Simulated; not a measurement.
## ZnNi (Pm-3m) under several functionals

Plane-wave DFT with scalar-relativistic PAW potentials. The same structure was relaxed (cell and atoms, symmetry kept) in separate runs at each level. Spin is collinear, but was left out for LDA, PBEsol, PBE+D3(BJ) (a zero moment there is imposed), so the levels don't share one magnetic state.

```tsv
level	cutoff (eV)	k mesh	V (Å³/atom)	a (Å)	B0 (GPa)	largest moment (μB)
LDA	420	14×14×14	11.055	2.807	–	no spin
r2SCAN	500	14×14×14	11.572	2.850	168	0.21
PBE+D3(BJ)	420	14×14×14	11.582	2.851	–	no spin
PBE	420	14×14×14	12.078	2.891	–	0.00
```

Where does PBEsol (420 eV, k mesh 14×14×14) fall?

V (Å³/atom) 11.473, a (Å) 2.842, B0 (GPa) 172, largest moment (μB) no spin. Its volume is between those of LDA and r2SCAN. The usual order of volumes, LDA < PBEsol < PBE, holds here (11.055, 11.473, 12.078 Å³/atom). As a rule LDA overbinds; PBEsol, built on the gradient expansion of slowly varying densities, lies between LDA and PBE; PBE's stronger gradient term for exchange weakens bonds. Adding D3 to PBE changes the volume by -4.1 %; the term is attractive, so it pulls cells in. In metals the pairwise form ignores screening by the conduction electrons, so it can pull in too far. r2SCAN lies 4.2 % under PBE in volume.

The state reached may not be the lowest one.

Cost: 16 of the runs behind this (inputs of 2 atoms) took 3 s to 1.9 min of wall time each (median 26 s), on one thread of Arm Neoverse V1 or Arm Neoverse V2. Of these: PBEsol single point (4 runs), 3 to 3.1 s each; r2SCAN cell relaxation, 76 s. This isn't a like-for-like benchmark. The hosts were shared with other jobs. The program was a development build.
